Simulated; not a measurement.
A run of the program is set up as follows.

input.yaml

```yaml
crystal:
  lattice:
    - [0.0, 1.9465, 1.9465]
    - [1.9465, 0.0, 1.9465]
    - [1.9465, 1.9465, 0.0]
  atoms:
    - { symbol: Pd, position: [0.0, 0.0, 0.0] }
kpoints:
  mp_grid: { grid: [12, 12, 12] }
scf:
  occupations: { method: fermi_dirac, width: 0.05 }
hamiltonian:
  xc: r2scan
  pseudopotentials: { kind: all_electron, lapw: { basis_error: 0.001 } }
output:
  forces: true
  stress: true
relax:
  f_tol: 0.01
  max_steps: 60
  cell: {}
```

Potentials or basis: all-electron LAPW, scalar-relativistic.

Run with:

```console
$ dft run input.yaml --threads 1 --pin off --max-ram 3072MiB --backend cpu --events-out ev --progress --plain --runs-dir out
```

(1) Estimate the relaxed cell.

(2) Predict the space group after relaxing (to 0.05 Å).

Results:

(1) a = 2.763 Å, b = 2.763 Å, c = 2.763 Å, α = 60.00°, β = 60.00°, γ = 60.00°.

(2) Fm-3m (No. 225).

Run time: the r2SCAN cell relaxation behind this took 26 s of wall time on one thread of Arm Neoverse V1, with a peak memory of 0.31 GiB. The host was shared, so the time is rough. The program was a development build.
